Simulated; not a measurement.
Input and command of a plane-wave DFT calculation:

```yaml
crystal:
  lattice:
    - [2.9995453784, -3.0001352822, 0.0]
    - [2.9995453784, 3.0001352822, 0.0]
    - [0.0, 0.0, 6.0086701413]
  atoms:
    - { symbol: Hg, position: [0.2286152879, 0.7713847121, 0.75] }
    - { symbol: Hg, position: [0.7289788181, 0.2710211819, 0.25] }
    - { symbol: Te, position: [0.7831985378, 0.2168014622, 0.75] }
    - { symbol: Te, position: [0.2834651228, 0.7165348772, 0.25] }
basis:
  ecutwfc: 420
kpoints:
  mp_grid: { grid: [12, 12, 8] }
hamiltonian:
  xc: pbesol
scf:
  occupations: { method: gaussian, width: 0.15 }
output:
  forces: true
  stress: true
  eigenvalues: true
```

```bash
dft run input.yaml --threads 2 --pin off --max-ram 5120MiB --backend cpu --events-out ev --progress --plain --runs-dir out
```

Processor: Intel(R) Xeon(R) 6975P-C (Granite Rapids), 2 threads, on a host shared with other jobs.

Task: How long does it run, and how much memory does it take?

Result: About 21 s on 2 threads of Intel(R) Xeon(R) 6975P-C (Granite Rapids) (shared host), peak memory 0.93 GiB. It solves 44 bands at 215 k points (the mesh reduced by symmetry) with about 2101 plane waves, in 7 SCF iterations.
